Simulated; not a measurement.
Crystal: TiO2.

```xyz
9
Lattice="2.9683 0.0000 0.0000 0.0002 4.7076 0.0000 1.4836 0.2424 7.0835" Properties=species:S:1:pos:R:3 pbc="T T T"
Ti    0.0111    0.0020    0.0050
Ti    1.4933    2.3377    2.2452
Ti    2.9797    2.6161    4.8486
O     1.4969    0.9041    0.9105
O     2.9795    1.5111    3.2009
O     1.4967    1.6498    5.7110
O     2.9804    3.3042    1.3825
O     1.4963    3.4427    3.8925
O     2.9811    4.0496    6.1826
```

The cell comes from a database or a generator and needn't be the stable form of this composition.

Base run:

- Program: an electronic-structure code
- Functional: PBE
- Potentials or basis: all-electron LAPW, scalar-relativistic
- Cutoff: 410 eV (chosen from the basis error)
- Basis error allowed: 0.001 eV/atom
- k mesh: 9 × 6 × 4
- Occupations: fermi-dirac, width 0.05 eV
- Spin: no spin polarisation

Its results: band gap on the k mesh 2.26 eV, indirect (least direct gap 2.32 eV); pressure 3.7 GPa; largest force 0.122 eV/Å.

Task: After a change of settings the same cell gave: band gap on the k mesh 2.23 eV, indirect (least direct gap 2.29 eV); pressure -2.9 GPa; largest force 0.186 eV/Å. Which change was it?
A. functional from PBE to PBEsol; basis error allowed from 0.001 eV/atom to 0.002 eV/atom
B. functional from PBE to LDA; basis error allowed from 0.001 eV/atom to 0.002 eV/atom
C. functional from PBE to r2SCAN; basis error allowed from 0.001 eV/atom to 0.002 eV/atom

Result: A.

Caveats: an odd mesh through Γ misses points on the zone boundary, where band edges often lie (some runs).

Wall time of the runs with 9 atoms in the input: r2SCAN band structure, 99 s; PBEsol band structure, 1.8 min; LDA band structure, 1.8 min; PBE single point, 2 min. They ran on 8 threads of Intel Xeon Platinum 8259CL (Skylake/Cascade Lake) or Intel Xeon Platinum 8488C (Sapphire Rapids). Each time covers all that its run computed. The hosts were shared, and the program was a development build.
